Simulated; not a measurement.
## Relaxed lattice of FeCo3 against the functional

Method: plane-wave DFT with PAW (420 eV, 500 eV for r²SCAN). Each run relaxes cell and atoms to zero pressure from this start:

```
Fe Co
1.0
     2.46601    0.00000    0.00000
     0.00000    2.46601    0.00000
     0.00000    0.00000    7.06346
Fe Co
1 3
Direct
  0.00000 0.00000 0.00000
  0.50000 0.50000 0.74540
  0.00000 0.00000 0.50000
  0.50000 0.50000 0.25460
```

* Γ-centred k-mesh: 16×16×6
* occupation rule: Gaussian smearing, 0.1 eV
* list of starting moments (μB, in atom order): 2.67 1.82 1.9 1.82
* check for lower electronic states after the SCF: on

Lengths are those of the conventional cell, space group P4/mmm.

Problem. Order by relaxed volume, smallest first.
A. PBEsol
B. PBE
C. LDA

Solution. C (10.17 Å³/atom), A (10.62 Å³/atom), B (11.14 Å³/atom).

```csv
functional,a (Å),c (Å),volume (Å³/atom),gap on mesh (eV)
LDA,2.427,6.906,10.17,metal
PBEsol,2.459,7.026,10.62,metal
PBE,2.498,7.143,11.14,metal
```

1 further run of this set didn't finish or converge.

Cost: 3 runs of about 45 core-minutes in all, on Intel Xeon Processor @ 2.50GHz (Skylake/Cascade Lake) (shared hosts).